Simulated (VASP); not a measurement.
# AgAu: equation of state with PBE

The system is AgAu.

```
CELL_PARAMETERS angstrom
1.45759 0.84154 4.73064
-1.45759 0.84154 4.73064
0.00000 -1.68308 4.73064
ATOMIC_POSITIONS crystal
Au 0.50000 0.50000 0.50000
Ag 0.00000 0.00000 0.00000
```

The cell comes from a database or a generator and needn't be the stable form of this composition.

```json
{
  "Program": "VASP 6.6.1",
  "Task": "equation of state",
  "Functional": "PBE",
  "Potentials or basis": "VASP PAW PBE potentials, release 64 (Au, Ag)",
  "Cutoff": "520 eV",
  "k mesh": "11 × 11 × 11",
  "Occupations": "fermi-dirac, width 0.05 eV",
  "Spin": "no spin polarisation"
}
```

```
Equilibrium volume                        : 17.84 Å³/atom
Bulk modulus at fixed shape and positions : 114 GPa
Pressure derivative of the bulk modulus   : 5.9
```

Energy against volume, from the lowest point:
| volume (Å³/atom) | energy (meV/atom) |
| --- | --- |
| 16.364 | 52.69 |
| 16.712 | 29.21 |
| 17.060 | 13.20 |
| 17.408 | 3.74 |
| 17.756 | 0.00 |
| 18.104 | 1.28 |
| 18.453 | 6.93 |

All runs of the series together: 9 min on 1 thread of Intel(R) Xeon(R) 6975P-C (Granite Rapids), with other jobs on the host.

Caveat: the cell was scaled at fixed shape and fractional positions, which overstates the stiffness of a crystal with free parameters, most of all of layers and chains. Spin-orbit coupling is left out, which matters for the levels of Au.
